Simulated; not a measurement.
**SCF questions for Ni**

The cell (1 atom) is Ni as an experimental structure (space group Fm-3m). Source: COD entry 2102263; it may be a high-temperature, high-pressure or metastable form.

```
CELL_PARAMETERS angstrom
0.00000 1.77195 1.77195
1.77195 0.00000 1.77195
1.77195 1.77195 0.00000
ATOMIC_POSITIONS crystal
Ni 0.00000 0.00000 0.00000
```

Numbers behind element symbols give the atom's place in this list.

Theory: development build ahead of 0.2.0, DFT, PBE, PAW, plane waves, scalar-relativistic.

```json
{"Plane-wave cutoff": "420 eV", "k-point mesh": "12×12×12 (Γ-centred)", "Occupations": "Fermi–Dirac smearing, 0.05 eV", "Spin": "collinear, starting moments Ni1 2.00 μB"}
```

The total moment includes the space between the atomic spheres.

The starting density is a sum of atomic densities. β is the mixing step of the charge; the magnetisation has a step of its own, which the program sets unless it is named.

With one magnetic atom in the cell its copies can only be parallel; orders in a larger cell may lie lower. Only one magnetic start was run, with no search, so the state need not be the lowest.

Default run: converged in 10 iterations, spin-polarised, site moments Ni1 0.73 μB, total 0.69 μB per cell, no gap on the k-mesh. The search for lower states is off, and runs that name a mixer don't switch to direct minimisation.

(1) Outcome with Fermi–Dirac width 0.01 eV, no switch to direct minimisation (limit 100 iterations)?

(2) Change to Broyden, β 0.3, preconditioner LDOS (limit 100 iterations). Does it converge, and to what?

(3) Outcome with direct minimisation (limit 150 iterations)?

(4) What happens with 1 band beyond the filled ones (limit 100 iterations)?

(5) Rank these settings by the iterations they needed, fewest first.
A. Broyden, β 1.0, history 8, no preconditioner
B. 1 band beyond the filled ones
C. Broyden, β 0.3, preconditioner LDOS
D. direct minimisation

Results:

(1) Converged in 12 iterations: free energy shifted by +6.2 meV/atom, zero-width estimate shifted by -0.3 meV/atom.

(2) Converged in 14 iterations: the same free energy.

(3) Converged in 12 iterations: the same free energy.

(4) Converged in 10 iterations: the same free energy.

(5) B (10), D (12), A (13), C (14).

Cost: 6 timed runs behind this took 0.99 to 2.1 s of wall time each (median 1.1 s), on 2 threads of Arm Neoverse V2. Launch command: `dft run input.yaml --threads 2 --pin off --max-ram 5120MiB --backend cpu --events-out ev --progress --plain --runs-dir out`. The hosts were shared, so the times are rough.
